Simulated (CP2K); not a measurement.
Crystal: AgPd.

```xyz
2
Lattice="4.9128 0.0000 0.0000 4.1012 2.7047 0.0000 4.1012 1.2306 2.4086" Properties=species:S:1:pos:R:3 pbc="T T T"
Ag    0.0000    0.0000    0.0000
Pd    6.5576    1.9677    1.2043
```

The cell comes from a database or a generator and needn't be the stable form of this composition.

Base run:

```yaml
Program: CP2K 2026.2
Functional: PBEsol
Dispersion: D3(BJ)
Potentials_or_basis: POTENTIAL_UZH Ag GTH-PBE-q11, Pd GTH-PBE-q18; TZVP-MOLOPT-PBE-GTH basis
Density_cutoff: 6803 eV
k_mesh: 11 × 11 × 11
Occupations: fermi-dirac, width 0.05 eV
Spin: no spin polarisation
```

Its results: band gap on the k mesh none (metal or under the smearing width); pressure -9.7 GPa.

Task: The run is repeated on the same cell with these changes: dispersion from D3(BJ) to D4. What comes out?

Result: Band gap on the k mesh none (metal or under the smearing width); pressure -6.6 GPa.

Caveats: the potentials were made for another functional, which shifts forces and pressure; the basis of atomic orbitals isn't converged, which shifts pressures, moduli and gaps; pairwise dispersion overbinds metals, which lowers pressure and volume.

Wall time of the runs with 2 atoms in the input: PBEsol+D4 single point, 4.1 min; PBEsol+D3(BJ) single point, 4.1 min. They ran on one thread of Arm Neoverse V1. Launch command: `OMP_NUM_THREADS=1 cp2k.psmp -i agpd_scf.inp -o agpd_scf.out`. Each time covers all that its run computed. The hosts were shared with other jobs.
